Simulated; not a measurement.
## Relaxed lattice of GeS₂ against the functional

Method: plane-wave DFT with PAW (420 eV, 500 eV for r²SCAN). Each run relaxes cell and atoms to zero pressure from this start:

```cif
data_structure
_symmetry_space_group_name_H-M 'P 1'
_symmetry_Int_Tables_number 1
_cell_length_a 3.4873
_cell_length_b 3.4873
_cell_length_c 11.3804
_cell_angle_alpha 90.000
_cell_angle_beta 90.000
_cell_angle_gamma 90.000
_cell_volume 138.40
loop_
_atom_site_label
_atom_site_type_symbol
_atom_site_fract_x
_atom_site_fract_y
_atom_site_fract_z
_atom_site_occupancy
Ge1 Ge 0.00000 0.00000 0.50000 1
Ge2 Ge 0.50000 0.50000 0.00000 1
S1 S 0.00000 0.50000 0.87654 1
S2 S 0.00000 0.50000 0.37654 1
S3 S 0.50000 0.00000 0.62346 1
S4 S 0.50000 0.00000 0.12346 1
```

The Γ-centred k-mesh is 8×8×4. The occupation rule is Gaussian smearing, 0.02 eV. The spin treatment is unpolarised.

Lengths are those of the conventional cell, space group P4_2/nmc.

Task: Order by relaxed volume, smallest first.
A. LDA
B. r2SCAN
C. PBE
D. PBEsol

Result: A (20.75 Å³/atom), D (22.23 Å³/atom), B (23.28 Å³/atom), C (26.76 Å³/atom).

```csv
functional,a (Å),c (Å),volume (Å³/atom),gap on mesh (eV)
LDA,3.449,10.467,20.75,0.96
PBEsol,3.471,11.071,22.23,1.01
PBE,3.516,12.987,26.76,1.08
r2SCAN,3.487,11.491,23.28,1.53
```

This form isn't the usual stable structure of the compound.

Cost: 4 runs of about 7.3 core-minutes in all, on Intel Xeon Platinum 8259CL (Skylake/Cascade Lake) (shared hosts).